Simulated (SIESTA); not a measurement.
# CuPd (Skaergaardite) under changes of volume

One of the cells (13.605 Å³/atom); the others are scaled copies at fixed shape and fractional positions:

```
CELL_PARAMETERS angstrom
3.00779 0.00000 0.00000
0.00000 3.00779 0.00000
0.00000 0.00000 3.00779
ATOMIC_POSITIONS crystal
Pd 0.50000 0.50000 0.50000
Cu 0.00000 0.00000 0.00000
```

* Program: SIESTA 5.4.2
* Functional: PBE
* Potentials or basis: PseudoDojo 0.4 standard (PBE files)
* Basis: DZP (energy shift 0.002 Ry)
* Grid cutoff: 800 Ry
* Energy shift: 0.002 Ry
* k mesh: 9 × 9 × 9
* Occupations: fermi-dirac, width 0.05 eV
* Spin: no spin polarisation

```tsv
volume (Å³/atom)	energy over the lowest point (meV/atom)	pressure (GPa)
12.538	63.37	18.0
12.805	37.78	13.0
13.072	19.62	9.0
13.605	?	?
13.872	0.00	-0.8
14.139	3.41	-3.2
```

Task: What does the run at 13.605 Å³/atom give?

Result: Energy over the lowest point 1.16 meV/atom; pressure 2.2 GPa.

Worked out: A Birch-Murnaghan fit of order 3 (a polynomial in V^(-2/3)) to the other rows has its minimum at 13.81 Å³/atom with B0 = V·E''(V) = 145 GPa and B' = 4.7. It gives 1.26 meV/atom at 13.605 Å³/atom, against the run's 1.16, and -dE/dV = 2.2 GPa, against 2.2.

Energies are extrapolated to zero smearing.

Caveats: semicore shells carry a single zeta, which can move pressures by several GPa and volumes by a few percent; the basis of atomic orbitals isn't converged, which shifts pressures, moduli and gaps.

Timing: 6 timed runs behind this (PBE single point; inputs of 2 atoms) took 79 to 95 s of wall time each (median 86 s), on one thread of Arm Neoverse V1. Launch command of the longest: `siesta < CuPd.fdf > CuPd.out 2>&1`. The hosts were shared, so the times are rough.
